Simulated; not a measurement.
**Point defect: S vacancy in Zn2SeS**

Level of theory: DFT PBE, scalar-relativistic, plane waves, PAW. Settings: 420 eV cutoff, 2×2×2 k-mesh, Gaussian smearing of 0.01 eV, collinear spin in charge +1 alone.

Host crystal, relaxed:

```cif
data_structure
_symmetry_space_group_name_H-M 'P 1'
_symmetry_Int_Tables_number 1
_cell_length_a 3.9503
_cell_length_b 3.9503
_cell_length_c 5.5867
_cell_angle_alpha 90.000
_cell_angle_beta 90.000
_cell_angle_gamma 90.000
_cell_volume 87.18
loop_
_atom_site_label
_atom_site_type_symbol
_atom_site_fract_x
_atom_site_fract_y
_atom_site_fract_z
_atom_site_occupancy
Zn1 Zn 0.50000 0.00000 0.76307 1
Zn2 Zn 0.00000 0.50000 0.23693 1
Se1 Se 0.00000 0.00000 0.50000 1
S1 S 0.50000 0.50000 0.00000 1
```

Supercell of 32 atoms, rows in host cell vectors: -2 0 1; 0 2 -1; 0 -2 -1. Atoms relax at the host's cell, keeping the symmetry that the supercell leaves at the site. The cell is small, so energies carry finite-size errors of tenths of an eV. The host's Kohn–Sham gap is 1.48 eV. Atoms are taken from and returned to the elements' standard states. Charged cells are corrected for image charges with the computed static dielectric tensor (mean 10.1) and aligned with the host's potential at far atoms (alignment terms reach 0.97 eV; the program doubts the alignment in some charges, where it is up to 0.97 eV). No band-filling term is added, and the Fermi level counts from the host's valence band top.

Defect: S vacancy set at (0.500, 0.500, 0.000) of the host cell. In charge +2 some atom moved by up to 0.6 Å, so the relaxed defect can differ in kind from the start. Before relaxation its nearest neighbours are 4 Zn at 2.38 Å.

| charge | E_f at the valence band top (eV) | over the neutral state (eV) | moment (μB) | largest move (Å) | atoms near the site |
| --- | --- | --- | --- | --- | --- |
| +2 | 1.29 | -2.42 | 0.00 | 0.64 | none within 3 Å |
| +1 | 2.84 | -0.88 | 0.75 | 0.28 | 4 Zn at 2.65 Å |
| 0 | 3.72 | 0.00 | 0.00 | 0.26 | 4 Zn at 2.12 Å |

Among the charges computed the stable one is +2 at the valence band top, changing to 0 at 1.21 eV. In charge +1 the cell has partly filled bands: a level of the defect may be part filled, the carrier may sit in the host's bands, or levels may cross between the k points, so transitions that involve it are doubtful. Without the alignment that the program doubts, the level (+2/+1) would lie at 0.97 eV, inside the gap, so these runs don't decide whether the defect changes charge there. Fractional moments come from partly filled bands of the small cell.

Cost: 4 runs of about 11 core-minutes in all, on Intel Xeon 6975P-C (Granite Rapids) (shared hosts).